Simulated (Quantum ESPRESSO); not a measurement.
Here is a Quantum ESPRESSO 7.5 calculation.

Contents of pw.in:

```
&CONTROL
  calculation = 'scf'
  prefix = 'pwscf'
  outdir = './tmp'
  pseudo_dir = './pseudo'
  tprnfor = .true.
  tstress = .true.
  disk_io = 'low'
/
&SYSTEM
  ibrav = 0
  nat = 3
  ntyp = 2
  ecutwfc = 58
  nbnd = 38
  occupations = 'smearing'
  smearing = 'fd'
  degauss = 0.00367493
  noncolin = .true.
  lspinorb = .true.
/
&ELECTRONS
  conv_thr = 6d-10
  electron_maxstep = 120
  mixing_beta = 0.5
/
ATOMIC_SPECIES
Hf   178.4900 Hf.upf
S     32.0600 S.upf
CELL_PARAMETERS bohr
   6.8779684858    0.0000000000    0.0000000000
  -3.4389842429    5.9564954351    0.0000000000
   0.0000000000    0.0000000000   11.4433545989
ATOMIC_POSITIONS bohr
Hf     0.0000000000    0.0000000000    0.0000000000
S     -0.0000000003    3.9709969569    2.7011803942
S      3.4389842432    1.9854984782    8.7421742047
K_POINTS automatic
8 8 5 0 0 0
```

bands.in

```
&CONTROL
  calculation = 'bands'
  prefix = 'pwscf'
  outdir = './tmp'
  pseudo_dir = './pseudo'
  disk_io = 'low'
  verbosity = 'high'
/
&SYSTEM
  ibrav = 0
  nat = 3
  ntyp = 2
  ecutwfc = 58
  nbnd = 38
  occupations = 'smearing'
  smearing = 'fd'
  degauss = 0.00367493
  noncolin = .true.
  lspinorb = .true.
/
&ELECTRONS
  conv_thr = 1d-08
  electron_maxstep = 120
  mixing_beta = 0.5
  diago_full_acc = .true.
/
ATOMIC_SPECIES
Hf   178.4900 Hf.upf
S     32.0600 S.upf
CELL_PARAMETERS bohr
   6.8779684858    0.0000000000    0.0000000000
  -3.4389842429    5.9564954351    0.0000000000
   0.0000000000    0.0000000000   11.4433545989
ATOMIC_POSITIONS bohr
Hf     0.0000000000    0.0000000000    0.0000000000
S     -0.0000000003    3.9709969569    2.7011803942
S      3.4389842432    1.9854984782    8.7421742047
K_POINTS crystal
60
 0.0000000000  0.0000000000  0.0000000000 1
 0.0625000000  0.0000000000  0.0000000000 1
 0.1250000000  0.0000000000  0.0000000000 1
 0.1875000000  0.0000000000  0.0000000000 1
 0.2500000000  0.0000000000  0.0000000000 1
 0.3125000000  0.0000000000  0.0000000000 1
 0.3750000000  0.0000000000  0.0000000000 1
 0.4375000000  0.0000000000  0.0000000000 1
 0.5000000000  0.0000000000  0.0000000000 1
 0.4583333333  0.0833333333  0.0000000000 1
 0.4166666667  0.1666666667  0.0000000000 1
 0.3750000000  0.2500000000  0.0000000000 1
 0.3333333333  0.3333333333  0.0000000000 1
 0.2962962963  0.2962962963  0.0000000000 1
 0.2592592593  0.2592592593  0.0000000000 1
 0.2222222222  0.2222222222  0.0000000000 1
 0.1851851852  0.1851851852  0.0000000000 1
 0.1481481481  0.1481481481  0.0000000000 1
 0.1111111111  0.1111111111  0.0000000000 1
 0.0740740741  0.0740740741  0.0000000000 1
 0.0370370370  0.0370370370  0.0000000000 1
 0.0000000000  0.0000000000  0.0000000000 1
 0.0000000000  0.0000000000  0.1250000000 1
 0.0000000000  0.0000000000  0.2500000000 1
 0.0000000000  0.0000000000  0.3750000000 1
 0.0000000000  0.0000000000  0.5000000000 1
 0.0625000000  0.0000000000  0.5000000000 1
 0.1250000000  0.0000000000  0.5000000000 1
 0.1875000000  0.0000000000  0.5000000000 1
 0.2500000000  0.0000000000  0.5000000000 1
 0.3125000000  0.0000000000  0.5000000000 1
 0.3750000000  0.0000000000  0.5000000000 1
 0.4375000000  0.0000000000  0.5000000000 1
 0.5000000000  0.0000000000  0.5000000000 1
 0.4666666667  0.0666666667  0.5000000000 1
 0.4333333333  0.1333333333  0.5000000000 1
 0.4000000000  0.2000000000  0.5000000000 1
 0.3666666667  0.2666666667  0.5000000000 1
 0.3333333333  0.3333333333  0.5000000000 1
 0.3030303030  0.3030303030  0.5000000000 1
 0.2727272727  0.2727272727  0.5000000000 1
 0.2424242424  0.2424242424  0.5000000000 1
 0.2121212121  0.2121212121  0.5000000000 1
 0.1818181818  0.1818181818  0.5000000000 1
 0.1515151515  0.1515151515  0.5000000000 1
 0.1212121212  0.1212121212  0.5000000000 1
 0.0909090909  0.0909090909  0.5000000000 1
 0.0606060606  0.0606060606  0.5000000000 1
 0.0303030303  0.0303030303  0.5000000000 1
 0.0000000000  0.0000000000  0.5000000000 1
 0.5000000000  0.0000000000  0.5000000000 1
 0.5000000000  0.0000000000  0.3750000000 1
 0.5000000000  0.0000000000  0.2500000000 1
 0.5000000000  0.0000000000  0.1250000000 1
 0.5000000000  0.0000000000  0.0000000000 1
 0.3333333333  0.3333333333  0.0000000000 1
 0.3333333333  0.3333333333  0.1250000000 1
 0.3333333333  0.3333333333  0.2500000000 1
 0.3333333333  0.3333333333  0.3750000000 1
 0.3333333333  0.3333333333  0.5000000000 1
```

Potentials or basis: PseudoDojo 0.4 FR PBE standard.

Launch:

```bash
$ OMP_NUM_THREADS=1 pw.x -in pw.in > pw.out
$ OMP_NUM_THREADS=1 pw.x -in bands.in > bands.out
```

Q: What does it give for the band gap on the k mesh?

A: 1.20 eV, indirect (least direct gap 1.94 eV).

Q: What does it give for the band gap along the path?

A: 1.18 eV, indirect (least direct gap 1.98 eV).

Q: What does it give for the largest force?

A: 0.194 eV/Å.

Levels at the corners of the path, in eV from the valence-band top:
| point | band 21 | band 22 | band 23 | band 24 | band 25 | band 26 | band 27 | band 28 |
| --- | --- | --- | --- | --- | --- | --- | --- | --- |
| Γ | -0.04 | -0.04 | 0.00 | 0.00 | 1.98 | 1.98 | 2.03 | 2.03 |
| M | -1.79 | -1.79 | -1.24 | -1.24 | 1.32 | 1.32 | 3.94 | 3.94 |
| K | -2.03 | -2.03 | -1.63 | -1.63 | 2.61 | 2.61 | 3.61 | 3.61 |
| Γ | -0.04 | -0.04 | 0.00 | 0.00 | 1.98 | 1.98 | 2.03 | 2.03 |
| A | -0.23 | -0.23 | -0.09 | -0.09 | 1.97 | 1.97 | 2.00 | 2.00 |
| L | -1.16 | -1.16 | -0.87 | -0.87 | 1.18 | 1.18 | 3.95 | 3.95 |
| H | -1.79 | -1.79 | -1.78 | -1.78 | 2.77 | 2.77 | 3.35 | 3.35 |
| A | -0.23 | -0.23 | -0.09 | -0.09 | 1.97 | 1.97 | 2.00 | 2.00 |
| L | -1.16 | -1.16 | -0.87 | -0.87 | 1.18 | 1.18 | 3.95 | 3.95 |
| M | -1.79 | -1.79 | -1.24 | -1.24 | 1.32 | 1.32 | 3.94 | 3.94 |
| K | -2.03 | -2.03 | -1.63 | -1.63 | 2.61 | 2.61 | 3.61 | 3.61 |
| H | -1.79 | -1.79 | -1.78 | -1.78 | 2.77 | 2.77 | 3.35 | 3.35 |

**The experiment to reproduce.**

From “Stress-Tuned Optical Transitions in Layered 1T-MX2 (M= Hf, Zr, Sn; X= S, Se) Crystals”, 2022, arxiv:2210.12074, for a bulk crystal of HfS2: band gap 1.96 eV (indirect).

Measured gap of HfS2: 1.96 eV (indirect; quoted in “Stress-Tuned Optical Transitions in Layered 1T-MX2 (M= Hf, Zr, Sn; X= S, Se) Crystals”, 2022, arxiv:2210.12074). This calculation gives 1.18 eV (-0.78 eV). The value is that of PBE, without temperature or zero-point motion. Semilocal functionals fall short of measured gaps as a rule. The cell is a database's relaxed one, not the measured one, which moves gaps too.

Cost: the PBE band structure with spin-orbit coupling behind this (3 atoms in its input) took 6.1 min (wall time) on one thread of Intel Xeon Platinum 8488C (Sapphire Rapids). The host was shared, so the time is rough.
